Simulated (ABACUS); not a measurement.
# TiNi (Pm-3m) in ABACUS: further runs

The runs below take TiNi through equation of state, with PBE.

All numbers are computed with ABACUS 3.10.1; they aren't measurements. Logs are shortened: lines on timing, memory, paths and dates and some standing lists are left out, and cuts for length are marked.

### 1 Starting point

Symmetry: Pm-3m, No. 221, cubic system. The conventional cell has a = 2.988 Å, b = 2.988 Å, c = 2.988 Å, α = 90.00°, β = 90.00°, γ = 90.00°. Ni (site symmetry m-3m) has 8 Ti at 2.59 Å as nearest neighbours. Ti (site symmetry m-3m) has 8 Ni at 2.59 Å as nearest neighbours.

The cell comes from a database or a generator and needn't be the stable form of this composition.

### 2 Equation of state, PBE, collinear spin, ferromagnetic start, 12.54 Å³/atom (volume scaled by 0.94)

Input file INPUT:

```
INPUT_PARAMETERS
suffix              TiNi
calculation         scf
basis_type          lcao
pseudo_dir          ./
orbital_dir         ./
symmetry            1
dft_functional      pbe
ecutwfc             100
pseudo_rcut         10
nspin               2
nbands              20
ks_solver           genelpa
smearing_method     fd
smearing_sigma      0.00367493
scf_thr             1e-07
scf_nmax            100
mixing_type         broyden
mixing_beta         0.4
cal_force           1
cal_stress          1
out_mul             1
```

Input file STRU:

```
ATOMIC_SPECIES
Ni 58.6934 Ni.upf
Ti 47.8670 Ti.upf

NUMERICAL_ORBITAL
Ni_confined-atom_7au_3s2p2d1f.orb
Ti_confined-atom_7au_3s2p2d1f.orb

LATTICE_CONSTANT
1.8897261246

LATTICE_VECTORS
2.9270680729 0.0000000000 0.0000000000
0.0000000000 2.9270680729 0.0000000000
0.0000000000 0.0000000000 2.9270680729

ATOMIC_POSITIONS
Direct

Ni
0.0
1
0.0000000000 0.0000000000 0.0000000000 1 1 1 mag 1

Ti
0.0
1
0.5000000000 0.5000000000 0.5000000000 1 1 1 mag 1
```

Input file KPT:

```
K_POINTS
0
Gamma
9 9 9 0 0 0
```

Potentials or basis: PseudoDojo NC SR 0.4.1 PBE standard, DZP LCAO (the cutoffs set its grid).

On the command line:

```sh
$ OMP_NUM_THREADS=1 mpirun -np 4 abacus > log
```

running log:

```text
ABACUS v3.10.1

               Atomic-orbital Based Ab-initio Computation at UStc

 ------------------------------------------------------------------------------------

 READING GENERAL INFORMATION
                           global_out_dir = OUT.TiNi/
                           global_in_card = INPUT
                               pseudo_dir = ./
                              orbital_dir = ./
                                    DSIZE = 4
                                    GSIZE = 1
[... 5 lines left out ...]

 READING ATOM TYPE 1
                               atom label = Ni
                      L=0, number of zeta = 3
                      L=1, number of zeta = 2
                      L=2, number of zeta = 2
                      L=3, number of zeta = 1
             number of atom for this type = 1
               magnetization of element 1 = 1

 READING ATOM TYPE 2
                               atom label = Ti
                      L=0, number of zeta = 3
                      L=1, number of zeta = 2
                      L=2, number of zeta = 2
                      L=3, number of zeta = 1
             number of atom for this type = 1
               magnetization of element 2 = 1

                        TOTAL ATOM NUMBER = 2
DIRECT COORDINATES
    atom                   x                   y                   z     mag                  vx                  vy                  vz
taud_Ni1            0.0000000000        0.0000000000        0.0000000000  1.0000        0.0000000000        0.0000000000        0.0000000000
taud_Ti1            0.5000000000        0.5000000000        0.5000000000  1.0000        0.0000000000        0.0000000000        0.0000000000

                          Volume (Bohr^3) = 169.237
                             Volume (A^3) = 25.0783

 Lattice vectors: (Cartesian coordinate: in unit of a_0)
             +2.92707                  +0                  +0
                   +0            +2.92707                  +0
                   +0                  +0            +2.92707
 Reciprocal vectors: (Cartesian coordinate: in unit of 2 pi/a_0)
            +0.341639                  -0                  +0
                   -0           +0.341639                  -0
                   +0                  -0           +0.341639
 The esolver type has been set to : ksdft_lcao

                PAO radial cut off (Bohr) = 10

 Read in pseudopotential file is Ni.upf
                     pseudopotential type = NC
          exchange-correlation functional = PBE
                 nonlocal core correction = 1
                        valence electrons = 18
                                     lmax = 2
                           number of zeta = 4
[... 7 lines left out ...]
                PAO radial cut off (Bohr) = 10

 Read in pseudopotential file is Ti.upf
                     pseudopotential type = NC
          exchange-correlation functional = PBE
                 nonlocal core correction = 1
                        valence electrons = 12
                                     lmax = 2
                           number of zeta = 4
[... 5 lines left out ...]
                           L of projector = 2
                           L of projector = 2
     initial pseudo atomic orbital number = 20
 The readin total magnetization is 2

 SETUP THE ELECTRONS NUMBER
            electron number of element Ni = 18
      total electron number of element Ni = 18
            electron number of element Ti = 12
      total electron number of element Ti = 12
            AUTOSET number of electrons:  = 30
                           occupied bands = 15
                                   NLOCAL = 52
                                   NBANDS = 20
                                   NBANDS = 20
                                   NLOCAL = 52

%%%%%%%%%%%%%%%%%%%%%%%%%%%%%%%%%%%%%%%%%%%%%%%%%%%%%%%%%%%%%%%%%%%%%%%%%%%%%%%%%%%%%%%%%%%%%%%%%%%%%%%%%%
 Warning: the number of valence electrons in pseudopotential > 10 for Ni: [Ar] 3d8 4s2
 Warning: the number of valence electrons in pseudopotential > 4 for Ti: [Ar] 3d2 4s2
 Pseudopotentials with additional electrons can yield (more) accurate outcomes, but may be less efficient.
 If you're confident that your chosen pseudopotential is appropriate, you can safely ignore this warning.
%%%%%%%%%%%%%%%%%%%%%%%%%%%%%%%%%%%%%%%%%%%%%%%%%%%%%%%%%%%%%%%%%%%%%%%%%%%%%%%%%%%%%%%%%%%%%%%%%%%%%%%%%%

 SETUP THE PLANE WAVE BASIS
 energy cutoff for charge/potential (unit:Ry) = 400
            fft grid for charge/potential = [ 36, 36, 36 ]
                        fft grid division = [ 3, 3, 3 ]
        big fft grid for charge/potential = [ 12, 12, 12 ]
                                     nbxx = 432
                                     nrxx = 11664

 SETUP PLANE WAVES FOR CHARGE/POTENTIAL
                    number of plane waves = 22983
                         number of sticks = 973

 PARALLEL PW FOR CHARGE/POTENTIAL
[... 76 lines left out ...]
      30  0.44444444  0.33333333  0.22222222  0.0658     193
[... 5 further k points ...]

                               nkstot now = 35
[... K-POINTS DIRECT COORDINATES: 35 rows ...]

           k-point number in this process = 35
       minimum distributed K point number = 35
[... stars of the k points ...]
                             nks(nspin=2) = 70
                          nkstot(nspin=2) = 70

[... K-POINTS CARTESIAN COORDINATES: 70 rows ...]

[... K-POINTS DIRECT COORDINATES: 70 rows ...]

 SETUP PLANE WAVES FOR WAVE FUNCTIONS
     energy cutoff for wavefunc (unit:Ry) = 100
              fft grid for wave functions = [ 36, 36, 36 ]
                    number of plane waves = 3743
                         number of sticks = 293

 PARALLEL PW FOR WAVE FUNCTIONS
     PROC   COLUMNS(POT)             PW
        1             73            935
        2             73            935
        3             74            938
        4             73            935
 --------------- sum -------------------
        4            293           3743

 SET NONLOCAL PSEUDOPOTENTIAL PROJECTORS
 SET NONLOCAL PSEUDOPOTENTIAL PROJECTORS
 max number of nonlocal projetors among all species is 6

 -------------------------------------------
 SELF-CONSISTENT
 -------------------------------------------

 SETUP SEARCHING RADIUS FOR PROGRAM TO SEARCH ADJACENT ATOMS
                  longest orb rcut (Bohr) = 7
   longest nonlocal projector rcut (Bohr) = 1.7
                     search radius (Bohr) = 17.4
              searching radius is (Bohr)) = 17.4
         searching radius unit is (Bohr)) = 1.89
                         PeriodicBoundary = 1
                        Radius(unit:lat0) = 9.21
                                   glayer = [ 5, 5, 5 ]
                             glayer_minus = [ 4, 4, 4 ]

Find the coordinate range of the input atom(unit:lat0).
                                  min_tau = [ -11.7, -11.7, -11.7 ]
                                  max_tau = [ 13.2, 13.2, 13.2 ]
                                BoxNumber = [ 9, 9, 9 ]

 SETUP EXTENDED REAL SPACE GRID FOR GRID INTEGRATION
                          real space grid = [ 36, 36, 36 ]
                 big cell numbers in grid = [ 12, 12, 12 ]
             meshcell numbers in big cell = [ 3, 3, 3 ]
                        extended fft grid = [ 16, 16, 16 ]
                dimension of extened grid = [ 45, 45, 45 ]
                            UnitCellTotal = 125
              Atom number in sub-FFT-grid = 2
    Local orbitals number in sub-FFT-grid = 52
                                ParaV.nnr = 50362
                                 init_chg = atomic

 LCAO ALGORITHM --------------- ION=   1  ELEC=   1--------------------------------
          total magnetism (Bohr mag/cell) = 0.643326
       absolute magnetism (Bohr mag/cell) = 0.643326
                        nelec for spin up = 15.3217
                      nelec for spin down = 14.6783
[... 241 lines left out ...]
 Density error is 3.17945999679e-08
----------------------------------------------------------
     Energy           Rydberg                 eV
----------------------------------------------------------
 E_KohnSham     -454.3295486864      -6181.4706319029
 E_KS(sigma->0) -454.3285486130      -6181.4570252070
 E_Harris       -454.3295529710      -6181.4706901982
 E_band         -29.7626855818       -404.9421116947
 E_one_elec     -216.7058540938      -2948.4344056316
 E_Hartree      125.4854907071       1707.3176899421
 E_xc           -60.4162618080       -822.0054124485
 E_Ewald        -302.6909233450      -4118.3212903732
 E_entropy(-TS) -0.0020001467        -0.0272133917
 E_descf        0.0000000000         0.0000000000
 E_exx          0.0000000000         0.0000000000
 E_Fermi        1.3229906117         18.0002107190
----------------------------------------------------------

 charge density convergence is achieved
 final etot is -6181.4706319 eV
 EFERMI = 18.000210719 eV

 STATE ENERGY(eV) AND OCCUPATIONS    NSPIN == 2
SPIN UP :
 1/35 kpoint (Cartesian) = 0.0000 0.0000 0.0000 (721 pws)
       1       -85.7714     0.00137174
       2       -46.1431     0.00137174
       3       -46.1431     0.00137174
       4       -46.1431     0.00137174
       5       -39.0526     0.00137174
       6       -15.1532     0.00137174
[... 122 lines left out ...]
      19        20.7442    2.41449e-26
      20        26.1850    1.33177e-73

[... levels at 64 further k points ...]

-------------------------------------------------
 Total Magnetism (uB)
-------------------------------------------------
                        Ni1        -0.0000006258
                        Ti1        -0.0000013020
-------------------------------------------------

 correction force for each atom along direction 1 is -2.59618e-15
 correction force for each atom along direction 2 is -3.48938e-16
 correction force for each atom along direction 3 is 5.77225e-14
------------------------------------------------------------------------------------------
 TOTAL-FORCE (eV/Angstrom)
------------------------------------------------------------------------------------------
                       Ni1         0.0000000000         0.0000000000         0.0000000000
                       Ti1         0.0000000000         0.0000000000         0.0000000000
------------------------------------------------------------------------------------------

----------------------------------------------------------------
 TOTAL-STRESS (KBAR)
----------------------------------------------------------------
       167.6882628202         0.0000000000        -0.0000000000
         0.0000000000       167.6882628202        -0.0000000000
        -0.0000000000        -0.0000000000       167.6882628202
----------------------------------------------------------------
 TOTAL-PRESSURE: 167.688263 KBAR

 --------------------------------------------
 !FINAL_ETOT_IS -6181.4706319028655344 eV
 --------------------------------------------
```

Run time: 16 s. Hardware: 4 MPI ranks of Intel Xeon Platinum 8488C (Sapphire Rapids), shared host; peak memory 0.48 GiB.

Results:

```yaml
Free_energy: -6181.4706 eV
Pressure: 16.8 GPa
Band_gap_on_the_k_mesh: none (metal or under the smearing width)
Net_moment: 0.00 μB per cell
Absolute_moment: 0.00 μB per cell
Mulliken_charges: Ni -0.07; Ti +0.07 e
```

Caveat: the atomic orbitals were generated for these runs and aren't a published set; Mulliken charges move with the basis; the basis of atomic orbitals isn't converged, which shifts pressures, moduli and gaps.

### 3 Equation of state, PBE, collinear spin, ferromagnetic start, 12.81 Å³/atom (volume scaled by 0.96)

INPUT is that of step 2.

STRU: that of step 2 with these lines changed.

```diff
@@ -12,5 +12,5 @@
 LATTICE_VECTORS
-2.9270680729 0.0000000000 0.0000000000
-0.0000000000 2.9270680729 0.0000000000
-0.0000000000 0.0000000000 2.9270680729
+2.9476819075 0.0000000000 0.0000000000
+0.0000000000 2.9476819075 0.0000000000
+0.0000000000 0.0000000000 2.9476819075
```

KPT is that of step 2.

Potentials or basis: PseudoDojo NC SR 0.4.1 PBE standard, DZP LCAO (the cutoffs set its grid).

On the command line:

```sh
$ OMP_NUM_THREADS=1 mpirun -np 4 abacus > log
```

It took 16 s on 4 MPI ranks of Intel Xeon Platinum 8488C (Sapphire Rapids), shared host; peak memory 0.48 GiB.

Results (log left out):

| Property | Result |
| --- | --- |
| Free energy | -6181.5184 eV |
| Pressure | 12.2 GPa |
| Band gap on the k mesh | none (metal or under the smearing width) |
| Net moment | 0.00 μB per cell |
| Absolute moment | 0.00 μB per cell |
| Mulliken charges | Ni -0.08; Ti +0.08 e |

Caveat: the atomic orbitals were generated for these runs and aren't a published set; Mulliken charges move with the basis; the basis of atomic orbitals isn't converged, which shifts pressures, moduli and gaps.

### 4 Equation of state, PBE, collinear spin, ferromagnetic start, 13.07 Å³/atom (volume scaled by 0.98)

INPUT is that of step 3.

STRU: that of step 3 with these lines changed.

```diff
@@ -12,5 +12,5 @@
 LATTICE_VECTORS
-2.9476819075 0.0000000000 0.0000000000
-0.0000000000 2.9476819075 0.0000000000
-0.0000000000 0.0000000000 2.9476819075
+2.9680113906 0.0000000000 0.0000000000
+0.0000000000 2.9680113906 0.0000000000
+0.0000000000 0.0000000000 2.9680113906
```

KPT is that of step 3.

On the command line:

```sh
$ OMP_NUM_THREADS=1 mpirun -np 4 abacus > log
```

It took 15 s on 4 MPI ranks of Intel Xeon Platinum 8488C (Sapphire Rapids), shared host; peak memory 0.48 GiB.

Results (log left out):

```
Free energy            : -6181.5526 eV
Pressure               : 8.1 GPa
Band gap on the k mesh : none (metal or under the smearing width)
Net moment             : 0.00 μB per cell
Absolute moment        : 0.00 μB per cell
Mulliken charges       : Ni -0.09; Ti +0.09 e
```

Caveat: the atomic orbitals were generated for these runs and aren't a published set; Mulliken charges move with the basis; the basis of atomic orbitals isn't converged, which shifts pressures, moduli and gaps.

### 5 Equation of state, PBE, collinear spin, ferromagnetic start, 13.34 Å³/atom

INPUT is that of step 4.

STRU: that of step 4 with these lines changed.

```diff
@@ -12,5 +12,5 @@
 LATTICE_VECTORS
-2.9680113906 0.0000000000 0.0000000000
-0.0000000000 2.9680113906 0.0000000000
-0.0000000000 0.0000000000 2.9680113906
+2.9880661300 0.0000000000 0.0000000000
+0.0000000000 2.9880661300 0.0000000000
+0.0000000000 0.0000000000 2.9880661300
```

KPT is that of step 4.

On the command line:

```sh
$ OMP_NUM_THREADS=1 mpirun -np 4 abacus > log
```

It took 16 s on 4 MPI ranks of Intel Xeon Platinum 8488C (Sapphire Rapids), shared host; peak memory 0.48 GiB.

It converged, with:

```yaml
Free_energy: -6181.5728 eV
Pressure: 4.4 GPa
Band_gap_on_the_k_mesh: none (metal or under the smearing width)
Net_moment: 0.00 μB per cell
Absolute_moment: 0.00 μB per cell
Mulliken_charges: Ni -0.10; Ti +0.10 e
```

Caveat: the atomic orbitals were generated for these runs and aren't a published set; Mulliken charges move with the basis; the basis of atomic orbitals isn't converged, which shifts pressures, moduli and gaps.

### 6 Equation of state, PBE, collinear spin, ferromagnetic start, 13.61 Å³/atom (volume scaled by 1.02)

INPUT is that of step 5.

STRU: that of step 5 with these lines changed.

```diff
@@ -12,5 +12,5 @@
 LATTICE_VECTORS
-2.9880661300 0.0000000000 0.0000000000
-0.0000000000 2.9880661300 0.0000000000
-0.0000000000 0.0000000000 2.9880661300
+3.0078552241 0.0000000000 0.0000000000
+0.0000000000 3.0078552241 0.0000000000
+0.0000000000 0.0000000000 3.0078552241
```

KPT is that of step 5.

Potentials or basis: PseudoDojo NC SR 0.4.1 PBE standard, DZP LCAO (the cutoffs set its grid).

On the command line:

```sh
$ OMP_NUM_THREADS=1 mpirun -np 4 abacus > log
```

It took 20 s on 4 MPI ranks of Intel Xeon Platinum 8488C (Sapphire Rapids), shared host; peak memory 0.52 GiB.

Results (log left out):

```yaml
Free_energy: -6181.5824 eV
Pressure: 1.1 GPa
Band_gap_on_the_k_mesh: none (metal or under the smearing width)
Net_moment: 0.00 μB per cell
Absolute_moment: 0.00 μB per cell
Mulliken_charges: Ni -0.11; Ti +0.11 e
```

Caveat: the atomic orbitals were generated for these runs and aren't a published set; Mulliken charges move with the basis; the basis of atomic orbitals isn't converged, which shifts pressures, moduli and gaps.

### 7 Equation of state, PBE, collinear spin, ferromagnetic start, 13.87 Å³/atom (volume scaled by 1.04)

INPUT is that of step 6.

STRU: that of step 6 with these lines changed.

```diff
@@ -12,5 +12,5 @@
 LATTICE_VECTORS
-3.0078552241 0.0000000000 0.0000000000
-0.0000000000 3.0078552241 0.0000000000
-0.0000000000 0.0000000000 3.0078552241
+3.0273872988 0.0000000000 0.0000000000
+0.0000000000 3.0273872988 0.0000000000
+0.0000000000 0.0000000000 3.0273872988
```

KPT is that of step 6.

On the command line:

```sh
$ OMP_NUM_THREADS=1 mpirun -np 4 abacus > log
```

Wall time 19 s (4 MPI ranks of Intel Xeon Platinum 8488C (Sapphire Rapids), shared host); peak memory 0.52 GiB.

It converged, with:

| Property | Result |
| --- | --- |
| Free energy | -6181.5809 eV |
| Pressure | -1.9 GPa |
| Band gap on the k mesh | none (metal or under the smearing width) |
| Net moment | 0.00 μB per cell |
| Absolute moment | 0.00 μB per cell |
| Mulliken charges | Ni -0.12; Ti +0.12 e |

Caveat: the atomic orbitals were generated for these runs and aren't a published set; Mulliken charges move with the basis; the basis of atomic orbitals isn't converged, which shifts pressures, moduli and gaps.

### 8 Equation of state, PBE, collinear spin, ferromagnetic start, 14.14 Å³/atom (volume scaled by 1.06)

INPUT is that of step 7.

STRU: that of step 7 with these lines changed.

```diff
@@ -12,5 +12,5 @@
 LATTICE_VECTORS
-3.0273872988 0.0000000000 0.0000000000
-0.0000000000 3.0273872988 0.0000000000
-0.0000000000 0.0000000000 3.0273872988
+3.0466705404 0.0000000000 0.0000000000
+0.0000000000 3.0466705404 0.0000000000
+0.0000000000 0.0000000000 3.0466705404
```

KPT is that of step 7.

On the command line:

```sh
$ OMP_NUM_THREADS=1 mpirun -np 4 abacus > log
```

Wall time 19 s (4 MPI ranks of Intel Xeon Platinum 8488C (Sapphire Rapids), shared host); peak memory 0.52 GiB.

Results (log left out):

```yaml
Free_energy: -6181.5696 eV
Pressure: -4.6 GPa
Band_gap_on_the_k_mesh: none (metal or under the smearing width)
Net_moment: 0.00 μB per cell
Absolute_moment: 0.00 μB per cell
Mulliken_charges: Ni -0.13; Ti +0.13 e
```

Caveat: the atomic orbitals were generated for these runs and aren't a published set; Mulliken charges move with the basis; the basis of atomic orbitals isn't converged, which shifts pressures, moduli and gaps.

### 9 Equation of state, PBE, collinear spin, ferromagnetic start

Potentials or basis: PseudoDojo NC SR 0.4.1 PBE standard, DZP LCAO (the cutoffs set its grid).

This step only gathers the single runs of the series.

What came out:

```yaml
Equilibrium_volume: 13.70 Å³/atom
Bulk_modulus: 158 GPa
Pressure_derivative_of_the_bulk_modulus: 3.9
```

Energy against volume, from the lowest point:
```
volume (Å³/atom)  energy (meV/atom)
          12.539              55.87
          12.806              31.98
          13.073              14.89
          13.340               4.77
          13.606               0.00
          13.873               0.76
          14.140               6.38
```

Caveat: the atomic orbitals were generated for these runs and aren't a published set; the basis of atomic orbitals isn't converged, which shifts pressures, moduli and gaps.
